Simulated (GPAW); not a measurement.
# Ti (P6/mmm) in GPAW: notebook

Runs on Ti. Level: LDA. Tasks: equation of state, band structure.

All numbers are computed with GPAW 26.7.0; they aren't measurements. Logs are shortened: lines on timing, memory, paths and dates and some standing lists are left out, and cuts for length are marked. The log counts tension as positive stress, the text compression.

### Step 1. Starting point

The structure is hexagonal, space group P6/mmm (No. 191). The conventional cell has a = 4.567 Å, b = 4.567 Å, c = 2.826 Å, α = 90.00°, β = 90.00°, γ = 120.00°. Ti (site symmetry -6m2) is surrounded by 11 Ti at 2.64 to 2.99 Å. Ti (site symmetry 6/mmm) is surrounded by 14 Ti at 2.83 to 2.99 Å.

This isn't the form of Ti at room conditions, which is hcp.

### Step 2. Equation of state, LDA

Contents of run.py:

```python
from ase.eos import EquationOfState
from ase.io import Trajectory
from ase.spacegroup import crystal
from ase.units import GPa
from gpaw import GPAW, PW, setup_paths

setup_paths.insert(0, '.')

# Ti 2d
# Ti 1a
atoms = crystal(['Ti', 'Ti'],
                basis=[[0.6666666667, 0.3333333333, 0.5],
                       [0.0, 0.0, 0.0]],
                spacegroup=191, setting=1,  # P6/mmm
                cellpar=[4.56737483, 4.56737483, 2.82624427, 90.0, 90.0, 120.0],
                primitive_cell=True)

traj = Trajectory('eos.traj', 'w')
volumes, energies = [], []
for x in [0.94, 0.96, 0.98, 1.0, 1.02, 1.04, 1.06]:
    a = atoms.copy()
    a.set_cell(atoms.cell * x**(1 / 3), scale_atoms=True)
    calc = GPAW(mode=PW(600),
                xc='LDA',
                kpts={'size': (5, 5, 7), 'gamma': True},
                occupations={'name': 'fermi-dirac', 'width': 0.05},
                nbands=34,
                convergence={'density': 1e-05, 'energy': 1e-05},
                maxiter=150,
                txt=f'eos-{x:.2f}.txt')
    a.calc = calc
    energies.append(a.get_potential_energy(force_consistent=True))
    volumes.append(a.get_volume())
    p = -a.get_stress()[:3].mean() / GPa
    calc.write(f'eos-{x:.2f}.gpw')
    traj.write(a)
    print(f'{x:.2f} {volumes[-1]:10.4f} A^3 {energies[-1]:14.6f} eV {p:9.3f} GPa', flush=True)

v0, e0, B = EquationOfState(volumes, energies, eos='birchmurnaghan').fit()
print(f'V0 = {v0:.4f} A^3, E0 = {e0:.6f} eV, B0 = {B / GPa:.2f} GPa')
```

Potentials or basis: PAW data sets generated in the run's folder for this functional, pw.

On the command line:

```console
$ gpaw-setup -f LDA Ti
$ OMP_NUM_THREADS=1 python run.py
```

Standard output:

```text
__  _  _
 | _ |_)|_||  |
 |__||  | ||/\| - 26.7.0

Input parameters:
  mode=PW(ecut=600.0),
  convergence={'density': 1e-05, 'energy': 1e-05},
  kpts=MonkhorstPack(size=(5, 5, 7), gamma=True),
  maxiter=150,
  nbands=34,
  occupations=Occupations(name='fermi-dirac', width=0.05),
  xc=XC(name='LDA')

Diagonalizing LCAO Hamiltonian
Converting LCAO to pw mode

         Ti
             Ti

       Ti

Atoms  # Å, Bohr magnetons
|   | symbol |         x |        y |        z |    initial magnetic moments |
|---|--------|-----------|----------|----------|-----------------------------|
| 0 |     Ti |  2.237068 | 1.291572 | 1.384275 | ( 0.0000,  0.0000,  0.0000) |
| 1 |     Ti | -0.000000 | 2.583144 | 1.384275 | ( 0.0000,  0.0000,  0.0000) |
| 2 |     Ti |  0.000000 | 0.000000 | 0.000000 | ( 0.0000,  0.0000,  0.0000) |

Unit cell  # Å
| periodic |         x |        y |        z |  lengths |     angles |
|----------|-----------|----------|----------|----------|------------|
|      yes |  4.474137 | 0.000000 | 0.000000 | 4.474137 |  90.000000 |
|      yes | -2.237068 | 3.874716 | 0.000000 | 4.474137 |  90.000000 |
|      yes |  0.000000 | 0.000000 | 2.768550 | 2.768550 | 120.000000 |

Number of symmetries: 24
Symmetry operations  # r_c * U_cc + t_c -> r_c
|    | kind |            matrix            |
|----|------|------------------------------|
|  0 |  σ   |  1, 1, 0,  0,-1, 0,  0, 0, 1 |
|  1 |  C2  |  1, 1, 0,  0,-1, 0,  0, 0,-1 |
|  2 |  C6  |  1, 1, 0, -1, 0, 0,  0, 0, 1 |
|  3 |  S6  |  1, 1, 0, -1, 0, 0,  0, 0,-1 |
|  4 |  E   |  1, 0, 0,  0, 1, 0,  0, 0, 1 |
|  5 |  σ   |  1, 0, 0,  0, 1, 0,  0, 0,-1 |
|  6 |  σ   |  1, 0, 0, -1,-1, 0,  0, 0, 1 |
|  7 |  C2  |  1, 0, 0, -1,-1, 0,  0, 0,-1 |
|  8 |  σ   |  0, 1, 0,  1, 0, 0,  0, 0, 1 |
|  9 |  C2  |  0, 1, 0,  1, 0, 0,  0, 0,-1 |
| 10 |  C3  |  0, 1, 0, -1,-1, 0,  0, 0, 1 |
| 11 |  S3  |  0, 1, 0, -1,-1, 0,  0, 0,-1 |
| 12 |  C6  |  0,-1, 0,  1, 1, 0,  0, 0, 1 |
| 13 |  S6  |  0,-1, 0,  1, 1, 0,  0, 0,-1 |
| 14 |  σ   |  0,-1, 0, -1, 0, 0,  0, 0, 1 |
| 15 |  C2  |  0,-1, 0, -1, 0, 0,  0, 0,-1 |
| 16 |  σ   | -1, 0, 0,  1, 1, 0,  0, 0, 1 |
| 17 |  C2  | -1, 0, 0,  1, 1, 0,  0, 0,-1 |
| 18 |  C2  | -1, 0, 0,  0,-1, 0,  0, 0, 1 |
| 19 |  i   | -1, 0, 0,  0,-1, 0,  0, 0,-1 |
| 20 |  C3  | -1,-1, 0,  1, 0, 0,  0, 0, 1 |
| 21 |  S3  | -1,-1, 0,  1, 0, 0,  0, 0,-1 |
| 22 |  σ   | -1,-1, 0,  0, 1, 0,  0, 0, 1 |
| 23 |  C2  | -1,-1, 0,  0, 1, 0,  0, 0,-1 |

BZ-sampling:
  Number of BZ points: 175
  Number of IBZ points: 20

  Monkhorst-Pack size: [5, 5, 7]
  Monkhorst-Pack shift: [0, 0, 0]

K-points  # in reciprocal-cell coordinates
|     |                                coordinates |     weight |
|-----|--------------------------------------------|------------|
|   0 | (  0.00000000,   0.00000000,   0.00000000) | 0.00571429 |
|   1 | (  0.00000000,   0.00000000,   0.14285714) | 0.01142857 |
|   2 | (  0.00000000,   0.00000000,   0.28571429) | 0.01142857 |
|   3 | (  0.00000000,   0.00000000,   0.42857143) | 0.01142857 |
|   4 | (  0.20000000,   0.00000000,   0.00000000) | 0.03428571 |
|   5 | (  0.20000000,   0.00000000,   0.14285714) | 0.06857143 |
|   6 | (  0.20000000,   0.00000000,   0.28571429) | 0.06857143 |
|   7 | (  0.20000000,   0.00000000,   0.42857143) | 0.06857143 |
|   8 | (  0.40000000,  -0.20000000,   0.00000000) | 0.03428571 |
|   9 | (  0.40000000,  -0.20000000,   0.14285714) | 0.06857143 |
| ... |                                            |            |
|  19 | (  0.40000000,   0.40000000,   0.42857143) | 0.06857143 |

Plane wave coefficients: 1625
Cutoff: 600.0 eV

Spin-components: 1 (collinear spins)
Bands:           34
Projectors:      18
Spin-degeneracy: 2
Datatype:        complex128

Parallelization:
  kpt:    1
  domain: 1
  band:   1

Density:
  Valence electrons: 36.0
  Components: 1
  Grid points: [27 27 16]
  Charge: 0.0  # |e|

Potential:
  Grid points: [27 27 16]

species:
  Ti:
    name:    Titanium
    Z:       22.0
    valence: 12
    core:    10
    charge:  0.0  # [|e|]
    compensation charges:
      type: gauss
      rc: 0.38  # [Å]
      lmax: 2
    cutoffs:
      filter: 2.23  # [Å]
      core: 1.02  # [Å]
    projectors
    | kind |    occ | energy [eV] | rcut [Å] |
    |------|--------|-------------|----------|
    |   3s |  2.000 |     -62.257 |    1.270 |
    |   4s |  2.000 |      -4.593 |    1.270 |
    |   3p |  6.000 |     -38.791 |    1.058 |
    |   4p |  0.000 |      -1.536 |    1.058 |
    |   3d |  2.000 |      -4.463 |    1.058 |
    |    d |        |      22.748 |    1.058 |

    Using partial waves for Ti as LCAO basis

Reference energy: -69521.847159  # eV

eigensolver:
  PPCG
  Converge bands: occupied
  niter=2

density mixing:
  MSR1-Mixer
  Pratt-step length: 0.05
  Maximum mixing coefficient: 0.75
  Old densities: 10
  SVD Regularization: 0.005
  Good broyden scale: 1.0
  Trust region scale: 1.0
  Backstep threshold: 4.0
  History deletion threshold: 6.0
  Fourier metric: weight=20.0, sigma=0.015

occupation numbers:
  Fermi-Dirac:
    width: 0.0500  # eV

poisson solver:
  ecut: 4800.0  # eV

xc functional:
  name: None

convergence criteria:
- Maximum integral of absolute [dens]ity change: 1e-05 electrons / valence electron
- Maximum [total energy] change in last 3 cyles: 1e-05 eV / valence electron
- Maximum integral of absolute [eigenst]ate change: 4e-08 eV^2 / valence electron
maximum number of iterations: 150

SCF iterations
|iter     | |      energy | eigst |  dens |
|---------|-|-------------|-------|-------|
|iter:   1| |  -23.115987 | -0.05 |       |
|iter:   2| |  -22.958375 | -2.38 | -1.28 |
|iter:   3| |  -22.899109 | -1.12 | -1.31 |
|iter:   4| |  -22.466787 | -1.95 | -1.29 |
|iter:   5| |  -22.435471 | -2.97 | -1.78 |
|iter:   6| |  -22.451485 | -3.02 | -2.08 |
|iter:   7| |  -22.443037 | -3.53 | -2.13 |
|iter:   8| |  -22.443206 | -5.03 | -3.22 |
|iter:   9| |  -22.443235c| -6.52 | -3.80 |
|iter:  10| |  -22.443236c| -7.64c| -4.39 |
|iter:  11| |  -22.443236c| -8.01c| -5.12c|

Converged in 11 steps
Energy contributions relative to reference atoms: (reference = -69521.847159)

Energy contributions:
  Kinetic:          19.619501
  Coulomb:         -16.608648
  Zero:             -0.039874
  External:          0.000000
  Xc:              -25.400747
  Entropy:          -0.026936
  Spinorbit:         0.000000
  ----------------------------
  Free energy:     -22.456703
  Extrapolated:    -22.443236

dipole moment: (-7.158278, -12.398502, -8.858937)  # |e|*Ang

Fermi level: 9.007
Eigenvalues  # (at kpt = [0.000, 0.000, 0.000])
| band index |      eig [eV] | occ [0-2] |
|------------|---------------|-----------|
|          0 |       -47.107 |     2.000 |
|        ... |               |           |
|         10 |       -22.971 |     2.000 |
|         11 |       -22.971 |     2.000 |
|         12 |         2.889 |     2.000 |
|         13 |         6.894 |     2.000 |
|         14 |         8.317 |     2.000 |
|         15 |         8.317 |     2.000 |
[... 8 lines left out ...]
|         24 |        11.040 |     0.000 |
|         25 |        11.040 |     0.000 |
|        ... |               |           |
|         33 |        19.225 |     0.000 |

No gap
No difference between direct/indirect transitions

Stress tensor  # eV/Ang^3
|         x |         y |        z |
|-----------|-----------|----------|
|  0.014091 | -0.000000 | 0.000000 |
| -0.000000 |  0.014091 | 0.000000 |
|  0.000000 |  0.000000 | 0.003254 |

# Writing to eos-0.94.gpw (mode='')
```

Wall time 3.3 min (1 thread of Arm Neoverse V1, shared host); peak memory 0.28 GiB.

Results:

| Quantity | Value |
| --- | --- |
| Equilibrium volume | 15.90 Å³/atom (rough: see the caveat) |
| Bulk modulus at fixed shape and positions | 124 GPa (rough) |

Energy against volume, from the lowest point:
| volume (Å³/atom) | energy (meV/atom) |
| --- | --- |
| 15.999 | 0.00 |
| 16.339 | 4.38 |
| 16.679 | 13.67 |
| 17.020 | 27.53 |
| 17.360 | 45.73 |
| 17.701 | 67.53 |
| 18.041 | 92.87 |

Caveat: the minimum lies near or beyond the end of the volumes run; the cell was scaled at fixed shape and fractional positions, which overstates the stiffness of a crystal with free parameters, most of all of layers and chains.

### Step 3. Band structure, LDA

Contents of run.py:

```python
from ase.dft.bandgap import bandgap
from ase.io import read, write
from ase.units import GPa
from gpaw import GPAW, PW, setup_paths

setup_paths.insert(0, '.')

atoms = read('Ti.cif')

calc = GPAW(mode=PW(600),
            xc='LDA',
            kpts={'size': (5, 5, 7), 'gamma': True},
            occupations={'name': 'fermi-dirac', 'width': 0.05},
            nbands=34,
            convergence={'density': 1e-05, 'energy': 1e-05},
            maxiter=150,
            txt='gpaw.txt')
atoms.calc = calc
energy = atoms.get_potential_energy()
forces = atoms.get_forces()
stress = atoms.get_stress()
calc.write('gs.gpw')
write('result.traj', atoms)
print(f'Energy: {energy:.6f} eV')
print('Forces (eV/A):')
print(forces.round(4))
print('Stress (GPa):', (stress / GPa).round(3))
print('Fermi level:', round(calc.get_fermi_level(), 4), 'eV')
print(f'Gap: {bandgap(calc)[0]:.4f} eV, direct: {bandgap(calc, direct=True)[0]:.4f} eV')

path = atoms.cell.bandpath('GMKGALHA,LM,KH', npoints=100, eps=1e-4)
bs_calc = calc.fixed_density(kpts=path, symmetry='off', nbands=49,
                             convergence={'bands': 'CBM+6.0', 'eigenstates': 1e-6}, txt='bands.txt')
bs = bs_calc.band_structure()
bs.write('bs.json')
print(f'Gap on the path: {bandgap(bs_calc)[0]:.4f} eV')
```

Contents of Ti.cif:

```cif
data_Ti
_cell_length_a 4.56737483
_cell_length_b 4.56737483
_cell_length_c 2.82624427
_cell_angle_alpha 90.00000000
_cell_angle_beta 90.00000000
_cell_angle_gamma 120.00000000
_space_group_name_H-M_alt 'P6/mmm'
_space_group_name_Hall '-P 6 2'
_space_group_IT_number 191
loop_
_space_group_symop_operation_xyz
'x,y,z'
'-x,-y,-z'
'x-y,x,z'
'-x+y,-x,-z'
'-y,x-y,z'
'y,-x+y,-z'
'-x,-y,z'
'x,y,-z'
'-x+y,-x,z'
'x-y,x,-z'
'y,-x+y,z'
'-y,x-y,-z'
'-y,-x,-z'
'y,x,z'
'-x,-x+y,-z'
'x,x-y,z'
'-x+y,y,-z'
'x-y,-y,z'
'y,x,-z'
'-y,-x,z'
'x,x-y,-z'
'-x,-x+y,z'
'x-y,-y,-z'
'-x+y,y,z'
loop_
_atom_site_label
_atom_site_type_symbol
_atom_site_symmetry_multiplicity
_atom_site_Wyckoff_symbol
_atom_site_fract_x
_atom_site_fract_y
_atom_site_fract_z
_atom_site_occupancy
Ti1 Ti 2 d 0.6666666667 0.3333333333 0.5000000000 1
Ti2 Ti 1 a 0.0000000000 0.0000000000 0.0000000000 1
```

Potentials or basis: PAW data sets generated in the run's folder for this functional, pw.

On the command line:

```console
$ gpaw-setup -f LDA Ti
$ OMP_NUM_THREADS=1 python run.py
```

Wall time 98 s (1 thread of Arm Neoverse V1, shared host); peak memory 0.36 GiB.

It converged, with:

```
Free energy             : -22.3741 eV
Pressure                : -8.5 GPa
Band gap along the path : none (metal or under the smearing width)
```

Stress tensor (GPa, compression positive):
```
-8.82  0.00  0.00
 0.00 -8.82  0.00
 0.00  0.00 -7.78
```

Levels at the corners of the path, in eV from the Fermi level:
| point | band 15 | band 16 | band 17 | band 18 | band 19 | band 20 | band 21 | band 22 |
| --- | --- | --- | --- | --- | --- | --- | --- | --- |
| Γ | -0.67 | -0.67 | -0.55 | -0.55 | -0.01 | 0.68 | 1.29 | 1.29 |
| M | -2.60 | -0.40 | -0.39 | -0.34 | 0.06 | 0.55 | 1.04 | 1.24 |
| K | -3.07 | -0.28 | -0.28 | -0.07 | 0.11 | 0.44 | 0.44 | 1.55 |
| Γ | -0.67 | -0.67 | -0.55 | -0.55 | -0.01 | 0.68 | 1.29 | 1.29 |
| A | -2.08 | -1.64 | -1.60 | -1.60 | 1.07 | 1.07 | 1.25 | 1.25 |
| L | -1.67 | -1.15 | -0.61 | -0.60 | 0.35 | 0.82 | 1.00 | 1.06 |
| H | -1.39 | -1.06 | -1.06 | -0.92 | 0.67 | 0.67 | 0.79 | 0.79 |
| A | -2.08 | -1.64 | -1.60 | -1.60 | 1.07 | 1.07 | 1.25 | 1.25 |
| L | -1.67 | -1.15 | -0.61 | -0.60 | 0.35 | 0.82 | 1.00 | 1.06 |
| M | -2.60 | -0.40 | -0.39 | -0.34 | 0.06 | 0.55 | 1.04 | 1.24 |
| K | -3.07 | -0.28 | -0.28 | -0.07 | 0.11 | 0.44 | 0.44 | 1.55 |
| H | -1.39 | -1.06 | -1.06 | -0.92 | 0.67 | 0.67 | 0.79 | 0.79 |
